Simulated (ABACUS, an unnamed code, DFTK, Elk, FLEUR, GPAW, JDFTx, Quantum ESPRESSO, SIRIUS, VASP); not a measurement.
## One calculation of SnTe, 11 ways

```
Te Sn
1.0
     0.00000    3.15085    3.15085
     3.15085    0.00000    3.15085
     3.15085    3.15085    0.00000
Te Sn
1 1
Direct
  0.50000 0.50000 0.50000
  0.00000 0.00000 0.00000
```

Alike in all runs: task equation of state; functional PBE; k mesh 7 × 7 × 7; occupations fermi-dirac, width 0.05 eV; no spin polarisation; no spin-orbit coupling.

```
                                                                                program and potentials  plane-wave cutoff (eV)  notes  equilibrium volume (Å³/atom)  bulk modulus (GPa)
                                                                  VASP, PBE PAW files Sn_d, Te, 520 eV                     520      -                         32.88                40.2
                                                             Quantum ESPRESSO, SSSP 1.3 efficiency PBE                     816      -                         32.80                40.2
                                                                 Elk, all-electron APW+lo, large basis                       -      -                         32.88                40.0
                                                            GPAW, GPAW PAW data sets (gpaw-data 1.2.1)                     600      -                         32.69                40.3
                                                                unnamed, unnamed-code PAW (earlier soft set)                     420      -                         32.88                40.2
                                              ABACUS, PseudoDojo NC SR 0.4.1 PBE standard, plane waves                    1129      -                         32.90                40.2
                                                       unnamed, all-electron LAPW, scalar-relativistic                       -      -                         32.88                40.1
                                                          DFTK, PseudoDojo SR PBE 0.4.1 standard (PBE)                    1088      -                         32.91                40.2
                                                                            FLEUR, all-electron, FLAPW                       -      -                         32.87                40.7
                                           SIRIUS, PseudoDojo 0.4.1 PBE standard (scalar relativistic)                    1102      -                         32.90                40.2
JDFTx, PseudoDojo-SR-PBE-0.4.1-standard (Te) + PseudoDojo-SR-PBE-0.5-standard (Sn) with smoothed tails                    1088      -                         32.91                40.3
```

The equilibrium volume spans 32.69 (GPAW, GPAW PAW data sets (gpaw-data 1.2.1)) to 32.91 Å³/atom (DFTK, PseudoDojo SR PBE 0.4.1 standard (PBE)), with all-electron results at 32.87 to 32.88. The bulk modulus spans 40.0 (Elk, all-electron APW+lo, large basis) to 40.7 GPa (FLEUR, all-electron, FLAPW), with all-electron results at 40.0 to 40.7.

The functional is the same throughout but for its coding, so the spread measures potentials, basis and numerics; runs on potential files found faulty are left out.

Time and hardware: 9 of the runs behind this (inputs of 2 atoms), on 1 to 4 threads or MPI ranks of various Arm Neoverse and Intel Xeon processors. For example: PBE equation of state in the unnamed code (2 runs), 8.6 to 44 s each on one thread. The hosts were shared, so the times are rough. The unnamed code was a development build. Quantum ESPRESSO was version 7.5.
